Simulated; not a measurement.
# Te2W (P6_3/mmc)

Level of theory: DFT PBE+D3(BJ), scalar-relativistic, plane waves, PAW.

Plane waves to 420 eV, a k mesh through Γ of 9×9×2 on the computed 6-atom cell and Gaussian smearing (0.02 eV); no spin polarisation.

The structure is relaxed at this level of theory with its symmetry kept. This form isn't the usual stable structure of the compound.

Space group P6_3/mmc (No. 194). a = 3.500 Å, b = 3.500 Å, c = 13.743 Å, α = 90.00°, β = 90.00°, γ = 120.00°
```csv
atom,site,symmetry,x,y,z
Te,4f,3m.,0.3333,0.6667,0.8828
W,2c,-6m2,0.3333,0.6667,0.2500
```

Problem. Kohn–Sham band gap?

Solution. 0.69 eV, indirect from K to (0.195, 0.193, 0.000).

Problem. Löwdin character of the top 1 eV of the valence band?

Solution. W 5d 53 %, Te 5p 41 %.

Problem. Löwdin character of the lowest 1 eV of the conduction band?

Solution. W 5d 67 %, Te 5p 23 %, unprojected 5 %.

Problem. Electron masses at the edge by Cartesian direction of the standard setting (m_e; degenerate bands sorted by energy; no spin-orbit coupling)?

Solution. x: 0.44; y: 0.36; z: 0.36.

Problem. Hole masses at the edge by Cartesian direction of the standard setting (m_e; degenerate bands sorted by energy; no spin-orbit coupling)?

Solution. x: 0.41; y: 0.41; z: 0.48.

Problem. Electronic dielectric constant xx, yy, zz of the standard setting (independent particles)?

Solution. 20.0, 20.0, 14.9.

Problem. Bader charges (e)?

Solution. Te (4 in the cell) -0.32, W (2 in the cell) 0.64.

Spin-orbit coupling is left out, which matters for the bands of heavy elements. An odd mesh misses points on the zone edge, so a gap read on it can be too wide.

Time and hardware: 12 of the runs behind this (inputs of 6 atoms) took 21 s to 9 min of wall time each (median 74 s), on one thread of Arm Neoverse V1. Among them: PBE+D3(BJ) cell relaxation, 25 s; PBE+D3(BJ) fixed-volume relaxation (7 runs), 67 to 85 s each; PBE+D3(BJ) single point, 1.9 min. The times give a sense of scale, and aren't a controlled comparison. The hosts were shared, so the times are rough. The program was a development build.
